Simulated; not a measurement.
# Electron masses and the choice of a transistor channel

Plane-wave DFT, PBEsol, scalar-relativistic PAW potentials, cutoff 420 eV, no spin-orbit coupling; no spin polarisation. Relaxed crystals whose conduction band edge is a single valley at Γ; masses by central differences along the Cartesian axes of the standard setting. A star marks a structure that wasn't matched here to a measured phase, so it may never have been made and needn't be stable; unstarred phases aren't always the most stable ones.

| crystal | gap (eV) | gap kind | m_x | m_y | m_z (mₑ) |
| --- | --- | --- | --- | --- | --- |
| GaN (P6_3mc) | 1.88 | direct | 0.173 | 0.173 | 0.156 |
| SiS₂ (I-42d) | 2.90 | indirect | 0.595 | 0.595 | 0.369 |
| ZnSe (F-43m) | 1.24 | direct | 0.0923 | 0.0923 | 0.0923 |
| AlGa₃N₄ (Pm)* | 2.36 | direct | 0.199 | 0.206 | 0.211 |
| InGa₂N₃ (Cmc2_1)* | 1.00 | direct | 0.111 | 0.11 | 0.106 |

Task: Take a film 3 nm thick, normal along z, current along x, at 300 K. Work out the injection velocity, the density-of-states capacitance and the confinement shift.

Result: For a non-degenerate gas v_T = √(2k_BT/πm_x) = 5.38×10⁶ cm/s ÷ √(m_x/mₑ); one valley with both spins has C_Q = e²√(m_x m_y)/πħ² = 66.9 μF/cm² × √(m_x m_y)/mₑ; hard walls lift the first subband by ħ²π²/(2m_z t²) = 376 meV nm² ÷ (t² m_z/mₑ).
| crystal | v_T (10⁷ cm/s) | C_Q (μF/cm²) | shift (meV) |
| --- | --- | --- | --- |
| GaN (P6_3mc) | 1.29 | 11.6 | 268 |
| SiS₂ (I-42d) | 0.70 | 39.8 | 113 |
| ZnSe (F-43m) | 1.77 | 6.2 | 453 |
| AlGa₃N₄ (Pm)* | 1.21 | 13.5 | 198 |
| InGa₂N₃ (Cmc2_1)* | 1.61 | 7.4 | 394 |

Task: With a gate oxide of 1 nm equivalent thickness (3.45 μF/cm²), which gives the most current per gate overdrive in the ballistic limit?

Result: The gate capacitance is the series value C_G = 1/(1/C_ox + 1/C_Q), and the current goes as C_G v_T: ZnSe (F-43m) 1.00, InGa₂N₃ (Cmc2_1)* 0.97, GaN (P6_3mc) 0.88, AlGa₃N₄ (Pm)* 0.85, SiS₂ (I-42d) 0.56 (relative). For an isotropic mass C_G v_T peaks where C_Q = C_ox, at about 0.05 mₑ. This measure doesn't part those within 10 % of the top value: ZnSe (F-43m), InGa₂N₃ (Cmc2_1)*. C_Q is the degenerate value and v_T the non-degenerate one; at high drain bias only forward-going states fill, which halves C_Q, while degeneracy raises the velocity, so values within about 10 % of each other aren't ranked. Scattering and the charge centroid are left out, and so are side valleys, which confinement lifts less and can make the lowest. Where the shift is over a third of the gap (ZnSe (F-43m), InGa₂N₃ (Cmc2_1)*) the band isn't parabolic that far up, so the true shift is smaller and the mass larger. Semilocal functionals give gaps too small and so, as a rule, masses too light.

Cost: about 15 core-minutes for the runs cited, on Arm Neoverse N1, Intel Xeon Platinum 8259CL (Skylake/Cascade Lake), Arm Neoverse V2 and other processors (shared hosts).